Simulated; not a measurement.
**How the vibrations of ZrS change with volume**

Method: DFT PBEsol, scalar-relativistic, plane waves, PAW. Plane waves to 420 eV; Γ-centred k mesh 14×14×14; Fermi-Dirac smearing of 0.15 eV. No spin polarisation. Phonons by linear response, acoustic sum rule imposed.

The cell, relaxed at this level:
```cif
data_structure
_symmetry_space_group_name_H-M 'Fm-3m'
_symmetry_Int_Tables_number 225
_cell_length_a 5.1692
_cell_length_b 5.1692
_cell_length_c 5.1692
_cell_angle_alpha 90.000
_cell_angle_beta 90.000
_cell_angle_gamma 90.000
_cell_volume 138.12
loop_
_atom_site_label
_atom_site_type_symbol
_atom_site_symmetry_multiplicity
_atom_site_Wyckoff_symbol
_atom_site_fract_x
_atom_site_fract_y
_atom_site_fract_z
_atom_site_occupancy
Zr1 Zr 4 a 0.00000 0.00000 0.00000 1
S1 S 4 b 0.50000 0.00000 0.00000 1
```

In a metal, frequencies depend on the k mesh and the smearing, soft modes most. A semilocal functional can close a gap that the real compound has.

Cells at 0.98 and 1.02 times the equilibrium volume were relaxed in shape and atoms as far as symmetry leaves them free; γ = −d ln ν / d ln V, modes matched by rank.

**Question.** Give the optical frequencies at Γ (cm⁻¹) at the three volumes and the mode Grüneisen parameters.

**Answer.**
| 0.98 V | V | 1.02 V | γ | degeneracy |
| --- | --- | --- | --- | --- |
| 276 | 261 | 246 | 2.82 | 3 |

**Question.** What pressures hold the two strained cells, and what bulk modulus follows?

**Answer.** 3.10 GPa at 0.98 V and -2.78 GPa at 1.02 V, so B = −dP/d ln V ≈ 147 GPa.

Wall-clock times, where recorded: PBEsol single point (2 runs, 2 atoms), 2.8 to 3.4 s each; PBEsol cell relaxation (2 atoms), 8.4 s; PBEsol phonon run (3 runs), 18 to 40 s each. They ran on one thread of various AMD EPYC, Arm Neoverse and Intel Xeon processors. Each time covers all that its run computed. The hosts were shared with other jobs. The program was a development build.
